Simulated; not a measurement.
**CaZn₂As₂, settings compared**

input.yaml:

```yaml
crystal:
  lattice:
    - [4.124789, 0.0, 0.0]
    - [-2.062394, 3.572174, 0.0]
    - [0.0, 0.0, 6.947326]
  atoms:
    - { symbol: As, position: [0.3333, 0.6667, 0.2583] }
    - { symbol: As, position: [0.6667, 0.3333, 0.7417] }
    - { symbol: Ca, position: [0.0, 0.0, 0.0] }
    - { symbol: Zn, position: [0.3333, 0.6667, 0.6303] }
    - { symbol: Zn, position: [0.6667, 0.3333, 0.3697] }
  symmetry: { tolerance: 0.0003 }
kpoints:
  mp_grid: { grid: [5, 5, 3], shift: [0, 0, 0] }
magnetization:
  spin_polarized: false
scf:
  occupations: { method: cold, width: 0.0101 }
hamiltonian:
  pseudopotentials: { kind: paw }
  xc: pbe
basis:
  ecutwfc: 420
output:
  forces: true
  stress: true
  eigenvalues: true
```

Run with:

```bash
dft run input.yaml --threads 1 --pin off --max-ram 2560MiB --backend cpu --events-out ev --progress --plain --runs-dir out
```

Origin of the cell: a database entry, scaled a little.

Output of this run (shortened):

```
SCF iter   1: F=—  HF=-18170.408868 eV  Δρ=1.22e-3  dr2=2.32e-3
SCF iter   2: F=—  HF=-18170.409414 eV  S|Δr|=    0.00e0  Δρ=7.04e-4  dr2=6.45e-4  defer=26
SCF iter   3: F=—  HF=-18170.409494 eV  S|Δr|=    0.00e0  Δρ=4.41e-4  dr2=2.23e-4  defer=14
SCF iter   4: F=—  HF=-18170.409572 eV  S|Δr|=    0.00e0  Δρ=2.44e-4  dr2=5.63e-5  defer=14
SCF iter   5: F=—  HF=-18170.409539 eV  S|Δr|=    0.00e0  Δρ=7.54e-5  dr2=9.55e-6  defer=14
SCF iter   6: F=—  HF=-18170.409542 eV  S|Δr|=    0.00e0  Δρ=1.73e-5  dr2=4.06e-7  defer=14
SCF iter   7: F=—  HF=-18170.409542 eV  S|Δr|=    0.00e0  Δρ=9.01e-6  dr2=1.34e-7
SCF iter   8: F=-18170.409542 eV  HF=-18170.409542 eV  S|Δr|=    0.00e0  Δρ=2.54e-6  dr2=1.04e-8
SCF 1 converged in 8 iterations: F = -18170.409542 eV  dr2 = 1.04e-8
SCF converged after 8 iterations
Stability not checked: this state was not tested for a lower state beside it, because cold or Methfessel-Paxton smearing, or corrected tetrahedra, fill the levels in a way that the test cannot read (fill_not_monotonic; […]
Free energy (F): -18170.409542 eV
Harris-Foulkes:  -18170.409542 eV  (|F-HF|=1.14e-8)
Internal energy: -18170.409542 eV  (E = F + TS)
E sigma→0 (E₀):  -18170.409542 eV
Fermi energy:    9.976054 eV
--- Per-component energies (eV) ---
  E_band       = -524.804243
  E_kinetic    = 750.502834
  E_local      = -7887.165572  (includes V_loc(G=0)·N_el)
  E_nonlocal   = -51.519269
  E_hartree    = 3746.423775
  E_xc         = -572.652989
  E_vxc        = -437.224762  (∫ρ·V_xc dr)
  E_paw        = -8183.316862  (= ΣΔE_a)
  E_vpaw       = -392.246038  (= ΣTr[D̂ρ^β])
  E_aug_tail   = -0.000699  (compensation charges beyond the density's cutoff)
  E_ewald      = -5972.680761
  E_smearing   = 0.000000  (= −TS)
  Σ components = -18170.409542   (vs F -18170.409542, Δ=0.00e0)
--- Forces (eV/Å), atoms counted from 1 ---
  atom   1  As     0.000000     0.000000    -0.181085
  atom   2  As    -0.000000    -0.000000     0.181085
  atom   3  Ca     0.000000     0.000000     0.000000
  atom   4  Zn     0.000000     0.000000     0.023485
  atom   5  Zn    -0.000000    -0.000000    -0.023485
  max |Σ_I F_I| component: 3.12e-17 eV/Å
--- Stress (GPa, compression-positive) ---
        3.061619      -0.000000       0.000000
       -0.000000       3.061619       0.000000
        0.000000       0.000000       2.537800
  P = ⅓ Tr σ = 2.8870 GPa (28.870 kbar)
```

The same input was run again with these changes:

1. `scf.lower_state_search` default → standard
2. `kpoints.mp_grid.shift` [0, 0, 0] → [0.5, 0.5, 0.5]; `basis.ecutrho_ratio` default → 9
3. `basis.xc_grid` default → 3

```json
{"run": "base", "end": "converged", "SCF iterations": "8", "P (GPa)": "2.89", "max force component (eV/Å)": "0.181", "moment (μB)": "–", "ΔE(σ→0) (meV/atom)": "0"}
{"run": "1", "end": "converged", "SCF iterations": "8", "P (GPa)": "2.89", "max force component (eV/Å)": "0.181", "moment (μB)": "–", "ΔE(σ→0) (meV/atom)": "0.00"}
{"run": "2", "end": "converged", "SCF iterations": "7", "P (GPa)": "2.87", "max force component (eV/Å)": "0.156", "moment (μB)": "–", "ΔE(σ→0) (meV/atom)": "-13.87"}
{"run": "3", "end": "converged", "SCF iterations": "8", "P (GPa)": "2.89", "max force component (eV/Å)": "0.181", "moment (μB)": "–", "ΔE(σ→0) (meV/atom)": "0.00"}
```

Energies are compared only where functional, datasets, charge and starting cell are the same.

Run 2: the k mesh keeps only part of the crystal's symmetry.

The base run took 1.9 s on 1 thread of Intel(R) Xeon(R) 6975P-C (Granite Rapids) (shared host), peak memory 0.45 GiB, from the program's own first density.
